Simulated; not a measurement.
Runs of the program on YSb. It takes space group Fm-3m (No. 225, cubic). The conventional cell has a = 6.190 Å, b = 6.190 Å, c = 6.190 Å, α = 90.00°, β = 90.00°, γ = 90.00°. Around Sb (site symmetry m-3m) lie 6 Y at 3.10 Å. Y (site symmetry m-3m) is surrounded by 6 Sb at 3.10 Å.

```csv
task,level,spin,cell,k mesh,cutoff (eV),smearing,points for each segment of the path,gap on the mesh (eV),pressure (GPa),relaxed volume (Å³/atom)
single point,PBE,off,as given,8 × 8 × 8,420,gaussian 0.012 eV,-,none,0.4,-
relaxation of cell and atoms,BLYP,off,relaxed,8 × 8 × 8,420,fermi-dirac 0.05 eV,-,none,0.0,31.39
band structure,BLYP,off,as given,8 × 8 × 8,420,fermi-dirac 0.05 eV,14,none,3.5,-
relaxation of cell and atoms,revPBE,off,relaxed,8 × 8 × 8,420,fermi-dirac 0.05 eV,-,-,0.0,30.50
band structure,RPBE,off,as given,8 × 8 × 8,420,fermi-dirac 0.05 eV,14,none,2.1,-
band structure,r2SCAN,off,as given,8 × 8 × 8,500,fermi-dirac 0.05 eV,14,none,0.6,-
band structure,LDA,"SOC, no magnetisation",as given,6 × 6 × 6,420,fermi-dirac 0.05 eV,14,none,(b),-
relaxation of cell and atoms,LDA,off,relaxed,8 × 8 × 8,420,fermi-dirac 0.05 eV,-,-,0.0,(a)
band structure,revPBE,off,as given,8 × 8 × 8,420,fermi-dirac 0.05 eV,14,none,1.7,-
band structure,PBEsol,"SOC, no magnetisation",as given,6 × 6 × 6,420,fermi-dirac 0.05 eV,14,none,-2.2,-
```

Alike in all rows: potentials or basis built-in PAW.

Task: Estimate the missing entries.

Result: (a) 27.84; (b) -4.0.

Caveats: the PAW data sets come from PBE, with cores solved anew for the run's functional, which leaves a small shift of forces and pressure (some runs); spin-orbit coupling is left out, which moves the levels of the heavy elements (some runs); the plane-wave basis is chosen anew once the cell has moved, so the energies of steps on either side of that aren't comparable (some runs).

A k mesh can miss the band edges, and rows without SOC leave out spin-orbit coupling on Sb, Y.

A gap of «none» marks a metal or a gap under the smearing width.

Run times: 10 timed runs behind this (inputs of 2 atoms) took 0.96 to 29 s of wall time each (median 3.2 s), on 2 threads of Arm Neoverse V2. For example: PBE single point, 0.96 s; revPBE band structure, 2.3 s; revPBE cell relaxation, 3.2 s; LDA cell relaxation, 3.2 s; r2SCAN band structure, 6.8 s; PBEsol band structure with spin-orbit coupling, 29 s. Launch command: `dft run input.yaml --threads 2 --pin off --max-ram 5632MiB --backend cpu --events-out ev --progress --plain --runs-dir out`. The times give a sense of scale, and aren't a controlled comparison. The hosts were shared, and the program was a development build.
